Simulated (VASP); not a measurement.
TiNi: single point with PBE

TiNi:

```
CELL_PARAMETERS angstrom
2.98807 0.00000 0.00000
0.00000 2.98807 0.00000
0.00000 0.00000 2.98807
ATOMIC_POSITIONS crystal
Ni 0.00000 0.00000 0.00000
Ti 0.50000 0.50000 0.50000
```

The cell comes from a database or a generator and needn't be the stable form of this composition.

| Item | Value |
| --- | --- |
| Program | VASP 6.6.1 |
| Task | single point |
| Functional | PBE |
| Potentials or basis | VASP PAW PBE potentials, release 64 (Ni_pv, Ti_pv) |
| Cutoff | 520 eV |
| k mesh | 9 × 9 × 9 |
| Occupations | gaussian, width 0.02 eV |
| Spin | collinear spin, ferromagnetic start |
| Starting moments | [1.0, 1.0] μB |

```yaml
Pressure: 2.9 GPa
Band_gap_on_the_k_mesh: none (metal or under the smearing width)
Net_moment: 0.35 μB per cell
Site_moments: Ni +0.14; Ti +0.16 μB
Valence_electrons_inside_the_program's_atomic_spheres: Ni 14.58; Ti 8.63
```

Levels at points of the mesh, in eV from the Fermi level:
Spin up:
```tsv
k point	band 9	band 10	band 11	band 12	band 13	band 14	band 15	band 16	band 17	band 18
(0.00, 0.00, 0.00)	-3.99	-2.04	-2.04	-2.04	0.35	0.35	2.51	2.51	2.51	8.67
```
Spin down:
```
           k point  band 9  band 10  band 11  band 12  band 13  band 14  band 15  band 16
(0.00, 0.00, 0.00)   -3.82    -1.95    -1.95    -1.95     0.54     0.54     2.65     2.65
```

It took 13 s on 1 thread of Intel(R) Xeon(R) 6975P-C (Granite Rapids), on a shared host, peak memory 0.16 GiB.
